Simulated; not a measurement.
# SiO2 (P3_121): relaxation of cell and atoms with RPBE+D3(BJ)

Aim: the relaxation of cell and atoms of SiO2 with RPBE+D3(BJ).

Everything below comes from runs of the program. Logs are shortened: lines on timing, memory, paths and dates and some standing lists are left out, and cuts for length are marked.

### Step 1. Starting point

It takes space group P3_121 (No. 152, trigonal). The conventional cell has a = 4.915 Å, b = 4.915 Å, c = 5.431 Å, α = 90.00°, β = 90.00°, γ = 120.00°. Around Si (site symmetry 2) lie 4 O at 1.61 to 1.62 Å. O (site symmetry 1) has 2 Si at 1.61 to 1.62 Å as nearest neighbours.

The cell comes from a database or a generator and needn't be the stable form of this composition.

### Step 2. Relaxation of cell and atoms, RPBE+D3(BJ)

Input file input.yaml:

```yaml
crystal:
  lattice:
    - [4.9149661767, 0.0, 0.0]
    - [-2.4574830884, 4.2564855678, 0.0]
    - [0.0, 0.0, 5.43130114]
  atoms:
    - { symbol: Si, position: [0.46891141, 0.0, 0.3333333333] }
    - { symbol: Si, position: [0.0, 0.46891141, 0.6666666667] }
    - { symbol: Si, position: [0.53108859, 0.53108859, 0.0] }
    - { symbol: O, position: [0.85582882, 0.58660571, 0.8817756867] }
    - { symbol: O, position: [0.73077689, 0.14417118, 0.5484423533] }
    - { symbol: O, position: [0.41339429, 0.26922311, 0.21510902] }
    - { symbol: O, position: [0.14417118, 0.73077689, 0.4515576467] }
    - { symbol: O, position: [0.58660571, 0.85582882, 0.1182243133] }
    - { symbol: O, position: [0.26922311, 0.41339429, 0.78489098] }
hamiltonian:
  xc: rpbe
  pseudopotentials: { kind: paw }
  dispersion: d3bj
kpoints:
  mp_grid: { grid: [6, 6, 5] }
scf:
  occupations: { method: fermi_dirac, width: 0.05 }
output:
  forces: true
  stress: true
  eigenvalues: true
relax:
  f_tol: 0.01
  max_steps: 40
  cell: { stress_tol: 0.05 }
```

Potentials or basis: built-in PAW.

The run is started by

```console
dft run input.yaml --threads 4 --pin off --max-ram 11264MiB --backend cpu --events-out ev --progress --plain --runs-dir out
```

Output:

```text
Warning: RAYON_NUM_THREADS=4 ignored (pool sized by the plan → 4); use --threads N
Engine: dft, aarch64-unknown-linux-gnu
Pseudopotentials: kind: paw
Pseudopotential: Si, paw, valence charge 4, recommended cutoff 420 eV (normal), Si.paw
Pseudopotential: O, paw, valence charge 6, recommended cutoff 420 eV (normal), O.paw
Functional definition: RPBE
  parameter kappa = 0.804
  parameter beta = 0.06672455060314922
  exchange = rpbe_x(kappa = kappa, mu = beta*pi^2/3)
  correlation = pbe_c(beta = beta)
Crystal: 9 atoms, lattice volume = 113.625 Å³
Basis set: ecut = 420 eV, 2209 PW (Γ), exchange–correlation on 72×72×80 points (8 copies of the dense FFT grid, shifted against one another)
Bands: 33, of which v1, the nominal top of the filled ones, is band 24 counted from 1 (23 counted from 0)
Symmetry: 6 space group operations
Space group: P3121 (ITA 152), of the structure as read, at distance tolerance 4.8e-5 Å
k-points: 27 of 180 (time reversal used)
Non-local potential: Si, projectors of the file, l = 0: 2, l = 1: 2, l = 2: 2
Non-local potential: O, projectors of the file, l = 0: 2, l = 1: 2, l = 2: 1
PAW form: soft (Blöchl's): semilocal exchange-correlation on the pseudo side does not see the compensation charge
PAW frozen core: Si, regenerated for the run's functional, and the local potential with it (the file was generated under x = pbe(κ = 0.804, μ = 0.2195149727645171), c = pbe(β = 0.06672455060314922))
PAW frozen core: O, regenerated for the run's functional, and the local potential with it (the file was generated under x = pbe(κ = 0.804, μ = 0.2195149727645171), c = pbe(β = 0.06672455060314922))
PAW one-centre angular grid: Si, 110 points (default); XC on 64 Gauss nodes
PAW one-centre angular grid: O, 110 points (default); XC on 64 Gauss nodes
Initial density: superposition of atomic densities (neutral atoms: chi_scale 0, normalization atom), corrected by the library's trained network
Initial wavefunctions: pseudopotential atomic-orbital guess
Functional: x = rpbe, c = pbe(β = 0.06672455060314922)
SCF iter   1: F=—  HF=-5345.905782 eV  |F-HF|=—  |Δ(HF+E_count)|=         —  Δρ=3.32e-3  dr2=1.02e-2  ethr=1.77e-3  ⟨swp⟩=6.9  Hψ=4928  notcnv=0  defer=21
preconditioner: auto → Resta (q_TF=auto, 2.363 Å⁻¹)  ε∞=3.0  [insulator: Δε(μ)=6.198 eV  Ē_g=17.182 eV  σ=0.050 eV  W_gap=1.00  n_scr=22 (ndim 8)  ℏωp=24.1 eV  f_vac=0.113  D(μ)=0.00/eV (n_scr^D=0)  ε∞_Penn≈3.0]
SCF iter   2: F=—  HF=-5345.906388 eV  |F-HF|=—  |Δ(HF+E_count)|=   6.06e-4  Δρ=1.72e-3  dr2=1.54e-3  ethr=2.12e-5  ⟨swp⟩=2.7  Hψ=1802  notcnv=0  defer=47
SCF iter   3: F=—  HF=-5345.907073 eV  |F-HF|=—  |Δ(HF+E_count)|=   6.85e-4  Δρ=5.20e-4  dr2=2.84e-4  ethr=3.21e-6  ⟨swp⟩=1.1  Hψ=853  notcnv=0  defer=47
SCF iter   4: F=—  HF=-5345.907174 eV  |F-HF|=—  |Δ(HF+E_count)|=   1.01e-4  Δρ=8.92e-5  dr2=1.03e-5  ethr=5.92e-7  ⟨swp⟩=2.9  Hψ=1589  notcnv=0  defer=47
SCF iter   5: F=—  HF=-5345.907172 eV  |F-HF|=—  |Δ(HF+E_count)|=   2.74e-6  Δρ=2.27e-5  dr2=5.56e-7  ethr=2.15e-8  ⟨swp⟩=2.0  Hψ=1369  notcnv=0  defer=47
SCF iter   6: F=-5345.907173 eV  HF=-5345.907173 eV  |F-HF|=6.63e-8  |Δ(HF+E_count)|=   1.17e-6  Δρ=3.91e-6  dr2=1.25e-8  ethr=2.08e-10  ⟨swp⟩=12.0  Hψ=4545  notcnv=0
SCF 1 converged in 6 iterations: F = -5345.907173 eV  dr2 = 1.25e-8
relax step   1: F+E_penalty+E_count = -5345.90717299 eV  Δ(F+E_penalty+E_count) = +0.000e0 eV  max|allowed force component| = 3.469e-1 eV/Å  Δτ_max = 0.0000 Å  P = +2.378 GPa  Ω = 113.625 Å³  (6 SCF iters, dr2 threshold 1.00e-7 eV, accepted)
Crystal: 9 atoms, lattice volume = 113.711 Å³
Initial density: handed on by an earlier stage of this run
Initial wavefunctions: those handed on with the density
iter 1 solved again at ethr=4.92e-6 eV; its pass at ethr=3.10e-3 eV (dr2=2.36e-3 eV) is discarded
SCF iter   1: F=—  HF=-5345.926983 eV  |F-HF|=—  |Δ(HF+E_count)|=         —  Δρ=1.75e-3  dr2=2.56e-3  ethr=4.92e-6  ⟨swp⟩=3.1  Hψ=4381  notcnv=0
preconditioner: auto → Resta (q_TF=auto, 2.363 Å⁻¹)  ε∞=3.0  [insulator: Δε(μ)=6.134 eV  Ē_g=17.109 eV  σ=0.050 eV  W_gap=1.00  n_scr=22 (ndim 8)  ℏωp=24.1 eV  f_vac=0.120  D(μ)=0.00/eV (n_scr^D=0)  ε∞_Penn≈3.0]
SCF iter   2: F=—  HF=-5345.926211 eV  |F-HF|=—  |Δ(HF+E_count)|=   7.71e-4  Δρ=7.68e-4  dr2=5.50e-4  ethr=4.92e-6  ⟨swp⟩=2.8  Hψ=1632  notcnv=0
SCF iter   3: F=—  HF=-5345.926038 eV  |F-HF|=—  |Δ(HF+E_count)|=   1.73e-4  Δρ=2.42e-4  dr2=4.70e-5  ethr=1.15e-6  ⟨swp⟩=2.0  Hψ=1305  notcnv=0
SCF iter   4: F=—  HF=-5345.926032 eV  |F-HF|=—  |Δ(HF+E_count)|=   6.00e-6  Δρ=6.18e-5  dr2=2.77e-6  ethr=9.80e-8  ⟨swp⟩=2.2  Hψ=1378  notcnv=0
[... 72 lines left out ...]
Crystal: 9 atoms, lattice volume = 106.174 Å³
iter 1 solved again at ethr=4.05e-6 eV; its pass at ethr=3.10e-3 eV (dr2=1.95e-3 eV) is discarded
SCF iter   1: F=—  HF=-5346.034207 eV  |F-HF|=—  |Δ(HF+E_count)|=         —  Δρ=1.61e-3  dr2=1.82e-3  ethr=4.05e-6  ⟨swp⟩=2.1  Hψ=4309  notcnv=0
preconditioner: auto → Resta (q_TF=auto, 2.390 Å⁻¹)  ε∞=3.1  [insulator: Δε(μ)=6.182 eV  Ē_g=17.097 eV  σ=0.050 eV  W_gap=1.00  n_scr=22 (ndim 8)  ℏωp=25.0 eV  f_vac=0.075  D(μ)=0.00/eV (n_scr^D=0)  ε∞_Penn≈3.1]
SCF iter   2: F=—  HF=-5346.033868 eV  |F-HF|=—  |Δ(HF+E_count)|=   3.39e-4  Δρ=8.53e-4  dr2=4.01e-4  ethr=3.79e-6  ⟨swp⟩=3.0  Hψ=1400  notcnv=0
SCF iter   3: F=—  HF=-5346.033847 eV  |F-HF|=—  |Δ(HF+E_count)|=   2.02e-5  Δρ=2.35e-4  dr2=4.55e-5  ethr=8.36e-7  ⟨swp⟩=2.0  Hψ=1459  notcnv=0
SCF iter   4: F=—  HF=-5346.034019 eV  |F-HF|=—  |Δ(HF+E_count)|=   1.71e-4  Δρ=5.27e-5  dr2=1.67e-6  ethr=9.49e-8  ⟨swp⟩=2.0  Hψ=1376  notcnv=0
SCF iter   5: F=-5346.034021 eV  HF=-5346.034021 eV  |F-HF|=1.30e-7  |Δ(HF+E_count)|=   2.73e-6  Δρ=7.81e-6  dr2=5.49e-8  ethr=5.77e-10  ⟨swp⟩=7.8  Hψ=4232  notcnv=0
SCF 9 converged in 5 iterations: F = -5346.034021 eV  dr2 = 5.49e-8
relax step   9: F+E_penalty+E_count = -5346.03402139 eV  Δ(F+E_penalty+E_count) = -3.153e-3 eV  max|allowed force component| = 2.300e-3 eV/Å  Δτ_max = 0.0093 Å  P = -0.009 GPa  Ω = 106.174 Å³  energy of the carried Pulay correction = +2.394e-3 eV  (5 SCF iters, dr2 threshold 2.77e-7 eV, accepted)
iter 1 solved again at ethr=1.71e-7 eV; its pass at ethr=3.10e-3 eV (dr2=8.19e-5 eV) is discarded
SCF iter   1: F=—  HF=-5346.031660 eV  |F-HF|=—  |Δ(HF+E_count)|=         —  Δρ=4.73e-5  dr2=3.79e-7  ethr=1.71e-7  ⟨swp⟩=3.1  Hψ=7285  notcnv=0
preconditioner: auto → Resta (q_TF=auto, 2.390 Å⁻¹)  ε∞=3.1  [insulator: Δε(μ)=6.179 eV  Ē_g=17.094 eV  σ=0.050 eV  W_gap=1.00  n_scr=22 (ndim 8)  ℏωp=25.0 eV  f_vac=0.077  D(μ)=0.00/eV (n_scr^D=0)  ε∞_Penn≈3.1]
SCF iter   2: F=—  HF=-5346.031834 eV  |F-HF|=—  |Δ(HF+E_count)|=   1.74e-4  Δρ=2.28e-5  dr2=1.09e-7  ethr=7.90e-10  ⟨swp⟩=2.0  Hψ=1539  notcnv=0
SCF iter   3: F=—  HF=-5346.031834 eV  |F-HF|=—  |Δ(HF+E_count)|=   2.69e-7  Δρ=7.10e-6  dr2=1.24e-8  ethr=2.28e-10  ⟨swp⟩=2.0  Hψ=1369  notcnv=0
SCF iter   4: F=—  HF=-5346.031834 eV  |F-HF|=—  |Δ(HF+E_count)|=   3.01e-8  Δρ=7.79e-7  dr2=7.42e-10  ethr=2.58e-11  ⟨swp⟩=2.0  Hψ=1539  notcnv=0
SCF iter   5: F=-5346.031834 eV  HF=-5346.031834 eV  |F-HF|=4.09e-11  |Δ(HF+E_count)|=   1.92e-9  Δρ=2.40e-7  dr2=4.18e-11  ethr=1.00e-12  ⟨swp⟩=4.6  Hψ=4148  notcnv=0
SCF 10 converged in 5 iterations: F = -5346.031834 eV  dr2 = 4.18e-11
relax step  10: F+E_penalty+E_count = -5346.03183432 eV  Δ(F+E_penalty+E_count) = +2.187e-3 eV  max|allowed force component| = 2.357e-3 eV/Å  Δτ_max = 0.0000 Å  P = -0.036 GPa  Ω = 106.174 Å³  stress off target by 3.89e-2 GPa  SCF on the basis re-selected at this cell (its energy is not comparable with the rows above)  (5 SCF iters)
basis re-selected at this cell: Δ(F+E_penalty+E_count) = +2.187e-3 eV, ΔP = -0.026 GPa vs the last step (what re-selecting the basis moved, of the pressure what is left beyond the Pulay correction that the steps carried, after the strain that the cell walked since its last selection, with what the two solves' SCF thresholds leave and, on support functions, any second-order correction that the steps lacked; it is no measure of the basis error at this ecutwfc). This SCF's stress stands 3.89e-2 GPa from its target on what of the cell is left free (relax.cell.stress_tol is 5.00e-2 GPa) and its largest allowed force component is 2.36e-3 eV/Å (relax.f_tol is 1.00e-2 eV/Å): within both
SCF converged after 5 iterations
Free energy (F): -5346.031834 eV
Harris-Foulkes:  -5346.031834 eV  (|F-HF|=4.09e-11)
Internal energy: -5346.031834 eV  (E = F + TS)
E sigma→0 (E₀):  -5346.031834 eV
Fermi energy:    6.520995 eV
--- Per-component energies (eV) ---
  E_band       = -162.124419
  E_kinetic    = 1210.705236
  E_local      = -2739.428595  (includes V_loc(G=0)·N_el)
  E_nonlocal   = 353.363615
  E_hartree    = 975.982188
  E_xc         = -616.980578
  E_vxc        = -714.050704  (∫ρ·V_xc dr)
  E_paw        = -2509.866104  (= ΣΔE_a)
  E_vpaw       = -224.693514  (= ΣTr[D̂ρ^β])
  E_aug_tail   = 0.015412  (compensation charges beyond the density's cutoff)
  E_ewald      = -2015.249337
  E_disp       = -4.376313  (pairwise vdW)
  E_core_change = -0.197357  (= ΣΔE_core)
  E_smearing   = -0.000000  (= −TS)
  E_closure    = -0.000000  (closes the sum)
  Σ components = -5346.031834   (vs F -5346.031834, Δ=0.00e0)
--- Forces (eV/Å), atoms counted from 1 ---
  atom   1  Si    -0.00235697    -0.00000000     0.00000000
  atom   2  Si     0.00117849    -0.00204120    -0.00000000
  atom   3  Si     0.00117849     0.00204120    -0.00000000
  atom   4  O     -0.00014220     0.00021614     0.00114002
  atom   5  O      0.00025828     0.00001508     0.00114002
  atom   6  O     -0.00011608    -0.00023122     0.00114002
  atom   7  O     -0.00011608     0.00023122    -0.00114002
  atom   8  O      0.00025828    -0.00001508    -0.00114002
  atom   9  O     -0.00014220    -0.00021614    -0.00114002
  max |Σ_I F_I| component: 4.54e-17 eV/Å
--- Stress (GPa, compression-positive) ---
       -0.038898      -0.000000       0.000000
        0.000000      -0.038898      -0.000000
        0.000000      -0.000000      -0.029076
  P = ⅓ Tr σ = -0.0356 GPa (-0.356 kbar)
--- Band table (eV; the first three rows and the last of 27) ---
  k-point 0: bands = ["-16.0973", "-14.5334", "-14.5334", "-13.8978", "-13.8978", "-13.8069", "-4.5097", "-4.5097", "-2.0006", "-1.8164", "-1.6464", "-1.6464", "0.3955", "0.3955", "0.8316", "1.0129", "2.0423", "2.0423", "2.1951", "2.2076", "2.2848", "2.2848", "3.1508", "3.1508", "9.5258", "12.7494", "12.7494", "13.8059", "13.8059", "14.8217", "15.2234", "15.4872", "15.4872"]
  k-point 1: bands = ["-16.0137", "-14.9703", "-14.1790", "-13.8986", "-13.8812", "-13.8181", "-5.1104", "-3.7502", "-2.1371", "-1.8411", "-1.8346", "-1.3984", "0.2594", "0.6350", "0.8311", "1.1774", "1.8912", "1.9382", "2.0162", "2.1048", "2.2635", "2.3427", "3.1770", "3.2156", "9.9423", "12.5095", "12.9885", "13.1620", "14.1174", "14.4242", "15.1617", "15.2161", "15.6346"]
  k-point 2: bands = ["-15.7733", "-15.4077", "-13.9800", "-13.8786", "-13.8656", "-13.8466", "-5.4387", "-2.9999", "-2.4431", "-1.9583", "-1.9436", "-1.1846", "0.4420", "0.7141", "0.7997", "1.3510", "1.5580", "1.6807", "1.9034", "2.0015", "2.1670", "2.6836", "3.0563", "3.2667", "10.9543", "12.1387", "12.7646", "12.8717", "13.5150", "14.5333", "14.9388", "15.2925", "15.4684"]
  k-point 26: bands = ["-15.4137", "-14.9377", "-14.7228", "-14.0132", "-13.9922", "-13.9481", "-4.2311", "-3.7754", "-2.9420", "-1.6545", "-1.4317", "-1.3813", "0.1120", "0.5971", "0.6149", "1.4104", "1.4994", "1.5949", "2.2242", "2.3770", "2.4079", "2.7381", "2.8257", "2.9333", "12.3416", "13.0710", "13.1049", "13.4587", "13.7358", "13.9418", "14.6601", "14.9104", "15.1797"]
--- Relaxed structure (8 steps of the walk, 8 accepted, 2 SCFs on fresh bases) ---
  F+E_penalty+E_count = -5346.03183432 eV   max|allowed force component| = 2.357e-3 eV/Å   (the final SCF, on the basis selected at the relaxed cell)
  cell:  # Å, volume = 106.1740 Å³
    - [4.795659811914292, 2.816677700720989e-11, -6.739037437625566e-18]
    - [-2.397829905981539, 4.153163225011797, 6.739037437579856e-18]
    - [-7.446997680464322e-18, 4.299526115353952e-18, 5.33078093915695]
  atoms:
    - { symbol: Si, position: [0.4567994872653495, -1.4349424836693575e-18, 0.3333333333333334] }
    - { symbol: Si, position: [-8.257656597712248e-17, 0.4567994872653496, 0.6666666666666669] }
    - { symbol: Si, position: [0.5432005127346504, 0.5432005127346505, 1.4191810804553433e-19] }
    - { symbol: O, position: [0.8866163608595679, 0.5963134150736942, 0.9001435277279475] }
    - { symbol: O, position: [0.7096970542141265, 0.11338363914043234, 0.5668101943946142] }
    - { symbol: O, position: [0.40368658492630577, 0.29030294578587346, 0.2334768610612808] }
    - { symbol: O, position: [0.11338363914043245, 0.7096970542141268, 0.43318980560538617] }
    - { symbol: O, position: [0.5963134150736942, 0.8866163608595676, 0.09985647227205265] }
    - { symbol: O, position: [0.2903029457858734, 0.40368658492630577, 0.7665231389387198] }
```

Wall time 30 s (4 threads of Arm Neoverse V2, shared host); peak memory 0.43 GiB.

Results:

| Property | Result |
| --- | --- |
| Free energy | -5346.0318 eV |
| Relaxed volume | 11.80 Å³/atom |
| Relaxed cell | a = 4.796 Å, b = 4.796 Å, c = 5.331 Å, α = 90.00°, β = 90.00°, γ = 120.00° |
| Space group after relaxing (to 0.05 Å) | P3_121 (No. 152) |
| Energy gained by relaxing | 13.9 meV/atom |
| Ionic steps | 10 |
| Pressure after relaxing | 0.0 GPa |
| Band gap on the k mesh | 6.18 eV, indirect (least direct gap 6.38 eV) |

Forces in eV/Å, atoms in the order of the input:
```
Si  -0.002  0.000  0.000
Si   0.001 -0.002  0.000
Si   0.001  0.002  0.000
O    0.000  0.000  0.001
O    0.000  0.000  0.001
O    0.000  0.000  0.001
O    0.000  0.000 -0.001
O    0.000  0.000 -0.001
O    0.000  0.000 -0.001
```

Step by step:
```
step  energy change (eV)  largest force (eV/Å)  volume (Å³)
   1              0.0000                0.4035       113.63
   2             -0.0189                0.3231       113.71
   3             -0.0807                0.1187       111.88
   4             -0.1046                0.1574       109.99
   5             -0.1388                0.0173       107.07
   6             -0.1398                0.0033       106.87
   7             -0.1398                0.0004       106.86
   8             -0.1237                0.0006       106.86
   9             -0.1268                0.0023       106.17
  10             -0.1247                0.0024       106.17
```

Final structure:
```
Si O
1.0
     4.79566    0.00000    0.00000
    -2.39783    4.15316    0.00000
     0.00000    0.00000    5.33078
Si O
3 6
Cartesian
  2.1907 0.0000 1.7769
  -1.0953 1.8972 3.5539
  1.3025 2.2560 0.0000
  2.8221 2.4766 4.7985
  3.1316 0.4709 3.0215
  1.2398 1.2057 1.2446
  -1.1580 2.9475 2.3092
  0.7338 3.6823 0.5323
  0.4242 1.6766 4.0862
```

Caveat: odd divisions of the mesh miss points on the zone boundary, where band edges often lie, so the gap on the mesh can be too wide; the plane-wave basis is chosen anew once the cell has moved, so the energies of steps on either side of that aren't comparable; the pressure holds a Pulay correction of +0.6 GPa for the finite cutoff; the PAW data sets come from PBE, with cores solved anew for the run's functional, which leaves a small shift of forces and pressure. A k mesh can miss the band edges.
